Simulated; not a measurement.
Input and command of a calculation (plane waves; scalar-relativistic PAW potentials unless the input names others):

```yaml
crystal:
  lattice:
    - [2.47983383, 0.0, 0.0]
    - [-1.23991692, 2.1475991, 0.0]
    - [0.0, 0.0, 4.01495869]
  atoms:
    - { symbol: Al, position: [0.0, 0.0, 0.9997788351] }
    - { symbol: Ga, position: [0.6666666667, 0.3333333333, 0.4969766343] }
    - { symbol: "N", position: [0.6666666667, 0.3333333333, 0.1114302458] }
    - { symbol: "N", position: [0.0, 0.0, 0.6282142947] }
basis:
  ecutwfc: 420
kpoints:
  mp_grid: { grid: [12, 12, 6] }
hamiltonian:
  xc: pbe
scf:
  occupations: { method: fixed }
  max_iter: 60
output:
  forces: true
  eigenvalues: true
  stress: true
```

```bash
dft run input.yaml --threads 1 --pin off --max-ram 3072MiB --backend cpu --events-out ev --progress --plain --runs-dir out
```

Abridged log:
```
Basis set: ecut = 420 eV, 391 PW (Γ), exchange–correlation on 36×36×54 points (8 copies of the dense FFT grid, shifted against one another)
Bands: 17, of which v1, the nominal top of the filled ones, is band 13 counted from 1 (12 counted from 0)
Symmetry: 6 space group operations
k-points: 100 of 864 (time reversal used)
SCF iter   1: F=—  HF=-5068.783842 eV  |F-HF|=—  |Δ(HF+E_count)|=         —  Δρ=3.87e-2  dr2=3.74e-1  ethr=1.77e-3  ⟨swp⟩=5.1  Hψ=8729  notcnv=0  defer=196
SCF iter   2: F=—  HF=-5068.658107 eV  |F-HF|=—  |Δ(HF+E_count)|=   1.26e-1  Δρ=1.59e-2  dr2=3.91e-2  ethr=1.44e-3  ⟨swp⟩=3.6  Hψ=3853  notcnv=0  defer=198
SCF iter   3: F=—  HF=-5068.642945 eV  |F-HF|=—  |Δ(HF+E_count)|=   1.52e-2  Δρ=6.21e-3  dr2=5.08e-3  ethr=1.50e-4  ⟨swp⟩=3.4  Hψ=3334  notcnv=0  defer=200
SCF iter   4: F=—  HF=-5068.642637 eV  |F-HF|=—  |Δ(HF+E_count)|=   3.08e-4  Δρ=2.46e-3  dr2=6.10e-4  ethr=1.95e-5  ⟨swp⟩=3.1  Hψ=3522  notcnv=0  defer=199
SCF iter   5: F=—  HF=-5068.642627 eV  |F-HF|=—  |Δ(HF+E_count)|=   9.56e-6  Δρ=6.56e-4  dr2=5.49e-5  ethr=2.34e-6  ⟨swp⟩=2.0  Hψ=3144  notcnv=0  defer=200
SCF iter   6: F=—  HF=-5068.642263 eV  |F-HF|=—  |Δ(HF+E_count)|=   3.65e-4  Δρ=2.57e-4  dr2=1.18e-5  ethr=2.11e-7  ⟨swp⟩=2.4  Hψ=3235  notcnv=0  defer=187
SCF iter   7: F=—  HF=-5068.642260 eV  |F-HF|=—  |Δ(HF+E_count)|=   2.64e-6  Δρ=3.07e-5  dr2=1.36e-7  ethr=4.54e-8  ⟨swp⟩=2.4  Hψ=3043  notcnv=0  defer=181
SCF iter   8: F=-5068.642260 eV  HF=-5068.642260 eV  |F-HF|=1.11e-8  |Δ(HF+E_count)|=   5.46e-8  Δρ=6.78e-6  dr2=1.27e-8  ethr=3.85e-10  ⟨swp⟩=9.9  Hψ=11431  notcnv=0
SCF 1 converged in 8 iterations: F = -5068.642260 eV  dr2 = 1.27e-8
SCF converged after 8 iterations
Free energy (F): -5068.642260 eV
Harris-Foulkes:  -5068.642260 eV  (|F-HF|=1.11e-8)
Internal energy: -5068.642260 eV  (E = F + TS)
E sigma→0 (E₀):  -5068.642260 eV
Fermi energy:    22.643582 eV
--- Forces (eV/Å), atoms counted from 1 ---
  atom   1  Al     0.00000000     0.00000000     1.35563974
  atom   2  Ga     0.00000000     0.00000000    -1.76489255
  atom   3  N      0.00000000     0.00000000    -2.19534546
  atom   4  N      0.00000000     0.00000000     2.60447244
--- Stress (GPa, compression-positive) ---
      599.680190       0.000000       0.000000
        0.000000     599.680190       0.000000
        0.000000       0.000000     583.392850
  P = ⅓ Tr σ = 594.2511 GPa (5942.511 kbar)
```

Q: The run was meant for a cell not far from equilibrium. What should be changed?

A: The fault is a lattice far too small (lattice vectors times 0.800). Setting it back cures it. The run converged all the same, with an energy at zero smearing 5.8 eV/atom above the reference's, pressure 594.25 GPa, largest force 2.604 eV/Å, gap on the mesh 3.40 eV, so convergence alone doesn't show that an input is right. A reference run of the cell with lattice vectors 3.0998 0.0000 0.0000; -1.5499 2.6845 0.0000; 0.0000 0.0000 5.0187 Å and the atoms in their places converged, and the end of its own relaxation has pressure 15.00 GPa, largest force 0.001 eV/Å, gap on the mesh 3.20 eV (its cell was held, or driven to that pressure on purpose).

The run took 4.9 s on 1 thread of Intel(R) Xeon(R) Platinum 8259CL CPU @ 2.50GHz (Skylake/Cascade Lake) (shared host), peak memory 0.38 GiB.